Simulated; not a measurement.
## Compressing InGa3N4: a fit and a missing row

InGa3N4, P3m1, a = 3.304 Å, c = 10.831 Å. The structure is a Materials Project entry; whether it is the stable form wasn't checked. The program: PBE, PAW, 420 eV, Γ-centred 12×12×4 mesh on 8 atoms, Gaussian smearing 0.02 eV; no spin polarisation. Shape and atoms are relaxed at each volume; pressure is positive in compression.

| V (Å³/atom) | P (GPa) |
| --- | --- |
| 11.260 | ? |
| 11.644 | 17.87 |
| 12.028 | 10.91 |
| 12.412 | 5.01 |
| 12.796 | 0.00 |
| 13.179 | -4.25 |
| 13.563 | -7.86 |
| 14.075 | -11.81 |

Task: Take V0 = 12.796 Å³/atom, fit the third-order Birch–Murnaghan form to the other rows, and predict the missing pressure.

Result: With the Eulerian strain f = ½[(V0/V)^(2/3) − 1] and y = P/[3f(1 + 2f)^(5/2)], the form is the line y = B0 + 1.5 B0 (B0′ − 4) f. Rows (f, y): 0.03246, 156.8; 0.02106, 155.8; 0.01026, 154.7; -0.00973, 152.9; -0.01903, 151.7; -0.03077, 150.0. Means f = 0.0007083, y = 153.65; Σ(Δf)² = 0.003003, ΣΔfΔy = 0.3150; the slope is their ratio. y = 153.6 + 104.9 f GPa, so B0 = 153.6 GPa and B0′ = 4 + 2 × (104.9)/(3 × 153.6) = 4.46. At V = 11.260, f = 0.04450, y = 158.27 and P = 26.15 GPa. The run gave 26.07 GPa, so the fit is 0.08 GPa too high, a small miss on the scale of the series.

Wall-clock times with 8 atoms in the input, where recorded: PBE fixed-volume relaxation (7 runs), 51 to 99 s each; PBE cell relaxation, 76 s. They ran on 2 threads of Arm Neoverse V1. The times give a sense of scale, and aren't a controlled comparison. The hosts were shared, and the program was a development build.
